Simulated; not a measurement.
CaCd: all-electron results

```
Ca Cd
1.0
     3.80926    0.00000    0.00000
     0.00000    3.80926    0.00000
     0.00000    0.00000    3.80926
Ca Cd
1 1
Direct
  0.00000 0.00000 0.00000
  0.50000 0.50000 0.50000
```

Atoms are numbered in the order listed.

Structure from Materials Project entry mp-1073 (possibly hypothetical), not relaxed further.

All numbers are computed: DFT, PBEsol, all-electron LAPW, scalar-relativistic; DFT, PBEsol, PAW with the program's default frozen-core files, scalar-relativistic.

For LAPW: a Γ-centred 10×10×10 k mesh, Fermi–Dirac smearing of 0.05 eV, basis error target 0.5 meV/atom, no spin polarisation. PAW takes a cutoff of 420 eV at this cell (files made with PBE, cores remade for this functional). The runs share mesh, smearing and spin set-up. Values come from LAPW unless marked.

```yaml
Löwdin_charges_with_1.15_e_of_the_cell_spilling_out_of_the_atomic_basis_so_their_sizes_and_signs_hang_on_that_basis: Ca1 0.77, Cd2 0.38 e
Pressure_at_this_cell: -1.04 GPa
Volume_per_atom: 186.5 bohr³
```

(1) Band gap: what does the calculation give?

(2) Predict this quantity. Bader charges (from the PAW run).

(3) Predict this quantity. Density of states at the Fermi level (0.2 eV bin).

Results:

(1) none: bands cross the Fermi level, a metal.

(2) Ca1 +1.22, Cd2 -1.22 e.

(3) 1.35 states/eV per cell.

Cost: of two timed runs behind this (inputs of 2 atoms), the shorter took 10 s of wall time and the longer 15 s, on one thread (processor not recorded). The program was a development build.
